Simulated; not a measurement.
# UAs2-type LaTe2

Computed with an electronic-structure code (plane waves, PAW, 420 eV cutoff): PBE, scalar-relativistic, no spin polarisation, Γ-centred 6×6×4 mesh, 0.05 eV Gaussian smearing. The datasets are the program's generated set soft_2.

```cif
data_structure
_symmetry_space_group_name_H-M 'P4/nmm:1'
_symmetry_Int_Tables_number 129
_cell_length_a 4.5759
_cell_length_b 4.5759
_cell_length_c 9.2545
_cell_angle_alpha 90.000
_cell_angle_beta 90.000
_cell_angle_gamma 90.000
_cell_volume 193.78
loop_
_atom_site_label
_atom_site_type_symbol
_atom_site_symmetry_multiplicity
_atom_site_Wyckoff_symbol
_atom_site_fract_x
_atom_site_fract_y
_atom_site_fract_z
_atom_site_occupancy
La1 La 2 c 0.50000 0.00000 0.27351 1
Te1 Te 2 c 0.50000 0.00000 0.63412 1
Te2 Te 2 a 0.00000 0.00000 0.00000 1
```

The start was a prototype's sites filled with these elements; the Crystallography Open Database holds the compound in this structure.

The cell is relaxed to zero pressure at this level.

The run used a cell of 6 atoms; the mesh refers to it.

| Item | Value |
| --- | --- |
| Volume | 32.30 Å³/atom |
| f electrons (orthogonalised atomic orbitals) | La 0.25 |
| Formation energy from the elements (0 K, uncorrected) | -1.40 eV/atom |
| Pressure derivative B0′ | 4.1 |

**Question.** What does PBE give for the bulk modulus (Birch–Murnaghan)?

**Answer.** 52 GPa.

**Question.** Fill in the Bader charges (PBE).

**Answer.** La 1.61; Te -1.08, -0.53 e.

**Question.** What does PBE give for the band gap?

**Answer.** zero (metallic).

**What was measured.** A cell as deposited of tetragonal LaTe2 (space group P4/nmm), temperature not stated, from the Crystallography Open Database (1985), has a, c = 4.556, 9.176 Å and 31.75 Å³/atom.

**Against experiment.** PBE gives 4.576, 9.254 Å and 32.30 Å³/atom, +1.7 % in volume (+0.6 % in length) from the database's cell. PBE usually overestimates volumes by a few per cent.

No spin–orbit coupling, a notable omission for heavy elements.

Wall times with 6 atoms in the input, where recorded: PBE fixed-volume relaxation (7 runs), 5 to 10 s each; PBE single point, 17 s. They ran on 4 threads of Intel Xeon 6975P-C (Granite Rapids). Launch command: `dft run input.yaml --threads 4 --pin off --max-ram 8192MiB --backend cpu --events-out ev --progress --plain --runs-dir out`. The times give a sense of scale, and aren't a controlled comparison. The hosts were shared, and the program was a development build.
